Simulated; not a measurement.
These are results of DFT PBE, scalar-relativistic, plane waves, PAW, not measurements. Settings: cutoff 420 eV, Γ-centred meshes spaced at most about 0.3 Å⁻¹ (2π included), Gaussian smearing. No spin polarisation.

All energies are static (0 K, no zero-point motion).

Two relaxed structures of ZrCl4:

A.

```cif
data_structure
_symmetry_space_group_name_H-M 'Cmmm'
_symmetry_Int_Tables_number 65
_cell_length_a 9.1688
_cell_length_b 9.5280
_cell_length_c 3.8042
_cell_angle_alpha 90.000
_cell_angle_beta 90.000
_cell_angle_gamma 90.000
_cell_volume 332.33
loop_
_atom_site_label
_atom_site_type_symbol
_atom_site_symmetry_multiplicity
_atom_site_Wyckoff_symbol
_atom_site_fract_x
_atom_site_fract_y
_atom_site_fract_z
_atom_site_occupancy
Zr1 Zr 2 a 0.00000 0.00000 0.00000 1
Cl1 Cl 4 g 0.25936 0.00000 0.00000 1
Cl2 Cl 4 j 0.50000 0.31910 0.50000 1
```

B.

```cif
data_structure
_symmetry_space_group_name_H-M 'Pa-3'
_symmetry_Int_Tables_number 205
_cell_length_a 12.0973
_cell_length_b 12.0973
_cell_length_c 12.0973
_cell_angle_alpha 90.000
_cell_angle_beta 90.000
_cell_angle_gamma 90.000
_cell_volume 1770.37
loop_
_atom_site_label
_atom_site_type_symbol
_atom_site_symmetry_multiplicity
_atom_site_Wyckoff_symbol
_atom_site_fract_x
_atom_site_fract_y
_atom_site_fract_z
_atom_site_occupancy
Zr1 Zr 8 c 0.13630 0.13630 0.13630 1
Cl1 Cl 8 c 0.24759 0.24759 0.24759 1
Cl2 Cl 24 d 0.02664 0.02239 0.24634 1
```

Question: Which form is favoured at zero pressure, and by what margin per atom?

Answer: B is lower, by 23 meV/atom. A has space group Cmmm (No. 65), 33.2 Å³/atom and a gap of 2.10 eV on its mesh; B has space group Pa-3 (No. 205), 44.3 Å³/atom and a gap of 4.64 eV. Counting Cl atoms around Zr (those within 1.25 times the shortest such distance or 1.15 times the sum of covalent radii, 1.27 where that leaves under three), A has Zr 6 and B has Zr 4. Origin: A, invented; B, reached from a cell as deposited in COD. The lowest form computed isn't among them: it has space group P2/c (No. 13), 34.8 Å³/atom, is reached from a cell as deposited in COD and lies 53 meV/atom below the best shown.

Weakly bound directions are ill-defined at this level, which has no dispersion term (Cmmm, Pa-3), and this can change margins and order among such cells. Kohn–Sham gaps at this level usually fall short of measured ones. Cells relaxed within their symmetry can be saddle points. Some structure types and database cells were kept out of the candidates from the start, so a known form may be missing.
